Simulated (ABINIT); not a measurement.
Runs of ABINIT 10.8.3 (patched build) on HgS. The structure is cubic, space group F-43m (No. 216). Conventional cell: a = 5.852 Å, b = 5.852 Å, c = 5.852 Å, α = 90.00°, β = 90.00°, γ = 90.00°. Around Hg (site symmetry -43m) lie 4 S at 2.53 Å. Around S (site symmetry -43m) lie 4 Hg at 2.53 Å. Measurements of this composition are mostly on another form, of space group No. 152.

| task | level | potentials or basis | k mesh | cutoff (eV) | fine-grid cutoff | gap on the mesh (eV) | pressure (GPa) |
| --- | --- | --- | --- | --- | --- | --- | --- |
| single point | r2SCAN | JTH PAW PBE v2.0 | 6 × 6 × 6 | 653 | 1251.72 eV | none | 2.9 |
| band structure | OLYP | PseudoDojo NC SR PBE v0.4.1 standard | 8 × 8 × 8 | 898 | - | none | 5.7 |
| single point | PBEsol | JTH PAW PBE v2.0 | 6 × 6 × 6 | 544 | 1088.46 eV | none | (b) |
| single point | LDA | JTH PAW LDA v2.0 | 6 × 6 × 6 | 544 | 1088.46 eV | none | -1.2 |
| band structure | LDA-Teter | JTH PAW LDA v2.0 | 8 × 8 × 8 | 544 | 1088.46 eV | none | (a) |

Alike in all rows: no spin polarisation; cell as given; smearing fermi-dirac 0.05 eV.

Question: Estimate the missing entries.

Answer: (a) -1.1; (b) 1.0.

Caveats: the PAW data sets were made with another functional, which shifts forces and pressure a little (some runs); spin-orbit coupling is left out, which moves the levels of the heavy elements (some runs); the potentials were made for another functional, which shifts forces and pressure (some runs).

A k mesh can miss the band edges, and the runs leave out spin-orbit coupling on Hg.

A gap of «none» marks a metal or a gap under the smearing width.

The runs don't all hold the same shells in valence.

Runs at the PBE level aren't shown here.

Wall time of the runs with 2 atoms in the input: LDA single point, 31 s; PBEsol single point, 38 s; LDA-Teter band structure, 60 s; r2SCAN single point, 86 s; OLYP band structure, 3.9 min. They ran on one thread of Arm Neoverse V1 or Intel Xeon 6975P-C (Granite Rapids). Launch command: `abinit run.abi > log 2>&1`. This isn't a like-for-like benchmark. The hosts were shared with other jobs, which can slow a run.
